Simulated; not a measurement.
MgF$_{2}$: stiffness from a series of strains

```yaml
crystal:
  lattice:
    - [4.62130, 0.00000, 0.00000]
    - [0.00000, 4.62130, 0.00000]
    - [0.00000, 0.00000, 3.01590]
  atoms:
    - { symbol: Mg, position: [0.00000, 0.00000, 0.00000] }
    - { symbol: Mg, position: [0.50000, 0.50000, 0.50000] }
    - { symbol: F, position: [0.30280, 0.30280, 0.00000] }
    - { symbol: F, position: [0.19720, 0.80280, 0.50000] }
    - { symbol: F, position: [0.69720, 0.69720, 0.00000] }
    - { symbol: F, position: [0.80280, 0.19720, 0.50000] }
```

Atom numbers follow the list: Mg1, Mg2, F3, F4, F5, F6.

The cell comes from COD entry 9007534, which wasn't checked; take it as a given geometry.

Level of theory: DFT, PBE, all-electron LAPW, scalar-relativistic.

Settings: a Γ-centred 5×5×7 k mesh, Fermi–Dirac smearing of 0.02 eV, basis error target 1 meV/atom, no spin polarisation.

The strain is applied along the Cartesian axes of the cell as listed (the other components stay zero). Fractional coordinates are held (clamped ions).

σ is the change of stress from the unstrained cell, whose pressure is 6.25 GPa (positive in compression); in σ tension is positive, so slopes are stress–strain coefficients at that pressure.

Only quantities that a quadratic follows smoothly over the whole series are listed; rougher ones are left out.

| εzz | σzz (GPa) | σxx (GPa) |
| --- | --- | --- |
| -0.0300 | -7.80 | -2.58 |
| -0.0100 | -2.44 | -0.81 |
| 0.0000 | 0.00 | 0.00 |
| 0.0100 | 2.28 | 0.77 |
| 0.0200 | 4.42 | 1.49 |
| 0.0300 | 6.43 | 2.17 |

Task: Fit the series and read off the stiffness at zero strain.

Result: Least-squares fits y = p0 + p1 x + p2 x² to the rows give σzz (GPa): p1 = 237, p2 = -760; σxx (GPa): p1 = 79.1, p2 = -230. So C33 = 237 GPa and C13 = 79 GPa, for these axes.

Task: One run, at εzz = -0.0200, is withheld. Predict its row.

Result: The fits give -5.05, -1.67; the run gave -5.03, -1.67.

Time and hardware: 7 timed runs behind this (inputs of 6 atoms) took 10 to 17 s of wall time each (median 12 s), on 2 threads of Intel Xeon 6975P-C (Granite Rapids) or Intel Xeon Platinum 8488C (Sapphire Rapids). Launch command: `dft run input.yaml --threads 2 --pin off --max-ram 6144MiB --backend cpu --events-out ev --progress --plain --runs-dir out`. The hosts were shared, and the program was a development build.
